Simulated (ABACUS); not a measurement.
## YTl under changes of volume

One of the cells (26.388 Å³/atom); the others are scaled copies at fixed shape and fractional positions:

```xyz
2
Lattice="3.7510 0.0000 0.0000 0.0000 3.7510 0.0000 0.0000 0.0000 3.7510" Properties=species:S:1:pos:R:3 pbc="T T T"
Tl    0.0000    0.0000    0.0000
Y     1.8755    1.8755    1.8755
```

| Property | Result |
| --- | --- |
| Program | ABACUS 3.10.1 |
| Functional | PBE |
| Potentials or basis | PseudoDojo NC SR 0.4.1 PBE standard |
| Cutoff | 993 eV |
| Density cutoff | 3973 eV |
| Basis | plane waves |
| k mesh | 7 × 7 × 7 |
| Occupations | fermi-dirac, width 0.05 eV |
| Spin | no spin polarisation |

```csv
volume (Å³/atom),energy over the lowest point (meV/atom),pressure (GPa)
24.805,52.19,7.0
25.333,32.24,5.3
25.861,17.62,3.8
26.388,7.71,2.4
26.916,?,?
27.444,0.00,0.1
27.972,1.42,-0.9
```

Task: What does the run at 26.916 Å³/atom give?

Result: Energy over the lowest point 1.98 meV/atom; pressure 1.2 GPa.

Worked out: A Birch-Murnaghan fit of order 3 (a polynomial in V^(-2/3)) to the other rows has its minimum at 27.48 Å³/atom with B0 = V·E''(V) = 53 GPa and B' = 4.8. It gives 1.98 meV/atom at 26.916 Å³/atom, against the run's 1.98, and -dE/dV = 1.1 GPa, against 1.2.

Energies are extrapolated to zero smearing.

Caveats: there are fewer bands than atomic start orbitals, so a level may be missed at k points of high symmetry.

Timing: 7 timed runs behind this (PBE equation of state; inputs of 2 atoms) took 3.3 to 4.1 s of wall time each (median 3.7 s), on 4 MPI ranks of AMD EPYC 9R14 (Zen 4). Launch command: `OMP_NUM_THREADS=1 mpirun -np 4 abacus > log`. The hosts were shared with other jobs, which can slow a run.
